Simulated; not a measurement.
## YSb: equation of state with PBEsol

The system is YSb.

```
Sb Y
1.0
     0.00000    3.09500    3.09500
     3.09500    0.00000    3.09500
     3.09500    3.09500    0.00000
Sb Y
1 1
Direct
  0.00000 0.00000 0.00000
  0.50000 0.50000 0.50000
```

```json
{"Program": "unnamed code", "Task": "equation of state", "Functional": "PBEsol", "Potentials or basis": "built-in PAW", "Cutoff": "420 eV", "Density cutoff": "1680 eV", "k mesh": "8 × 8 × 8", "Occupations": "fermi-dirac, width 0.05 eV", "Spin": "no spin polarisation"}
```

```
Equilibrium volume                      : 28.63 Å³/atom
Bulk modulus                            : 66 GPa
Pressure derivative of the bulk modulus : 4.0
```

Energy against volume, from the lowest point:
| volume (Å³/atom) | energy (meV/atom) |
| --- | --- |
| 27.868 | 4.10 |
| 28.461 | 0.00 |
| 29.054 | 1.08 |
| 29.647 | 6.84 |
| 30.240 | 16.81 |
| 30.833 | 30.59 |
| 31.426 | 47.80 |

All runs of the series together: 6.4 s on 2 threads of Arm Neoverse V2 (shared host).

Spin-orbit coupling is left out, which matters for the levels of Sb.
